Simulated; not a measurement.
The system is YCrO4.

```xyz
12
Lattice="-3.5560 3.5560 3.1255 3.5560 -3.5560 3.1255 3.5560 3.5560 -3.1255" Properties=species:S:1:pos:R:3 pbc="T T T"
Y     0.0000    3.5560    1.5628
Y     0.0000    0.0000    0.0000
Cr    3.5560    0.0000    1.5628
Cr    0.0000    0.0000    3.1255
O     1.2944    0.0000    4.1757
O     3.5560    1.2944    2.6129
O     2.2616    3.5560    1.0502
O     3.5560   -1.2944    2.6129
O     4.8504    0.0000    0.5126
O     3.5560    2.2616   -1.0502
O     2.2616    0.0000    0.5126
O     0.0000    1.2944    2.0753
```

Base run:

```yaml
Program: an electronic-structure code
Functional: PBEsol
Potentials_or_basis: built-in PAW
Cutoff: 420 eV
Density_cutoff: 1680 eV
k_mesh: 6 × 6 × 6
Occupations: fermi-dirac, width 0.05 eV
Spin: collinear spin, ferromagnetic start
Starting_moments: "[0.0, 0.0, 3.0, 3.0, 0.0, 0.0, 0.0, 0.0, 0.0, 0.0, 0.0, 0.0] μB"
```

Its results: band gap on the k mesh none (metal or under the smearing width); pressure 1.1 GPa; net moment 1.99 μB per cell; site moments Y +0.01; Cr +0.69; O +0.01 μB; largest force 1.298 eV/Å.

Problem. The run is repeated on the same cell with these changes: functional from PBEsol to r2SCAN; cutoff from 420 eV to 500 eV; density cutoff from 1680 eV to 2000 eV. What comes out?

Solution. Band gap on the k mesh none (metal or under the smearing width); pressure 2.9 GPa; net moment 2.00 μB per cell; site moments Y +0.01; Cr +0.77; O -0.01 μB; largest force 1.256 eV/Å.

Caveats: semilocal functionals often make such compounds metallic where correlation or magnetic order opens a gap, which also shifts bond lengths; only a ferromagnetic start was run, and an antiferromagnetic order may lie lower in energy; the PAW data sets come from PBE, with cores solved anew for the run's functional, which leaves a small shift of forces and pressure; forces of over 1 eV/Å show positions far from the minimum, so gaps and moduli don't describe the material at rest; the magnetic or orbital state may not be the lowest (some runs).

Not every run made on this cell is shown here.

Wall times with 12 atoms in the input: PBEsol single point, 15 s on 4 threads of Intel Xeon Platinum 8375C (Ice Lake); r2SCAN band structure, 71 s on 4 threads of Arm Neoverse V2. Launch command: `dft run input.yaml --threads 4 --pin off --max-ram 11264MiB --backend cpu --events-out ev --progress --plain --runs-dir out`. The times give a sense of scale, and aren't a controlled comparison. The hosts were shared, and the program was a development build.
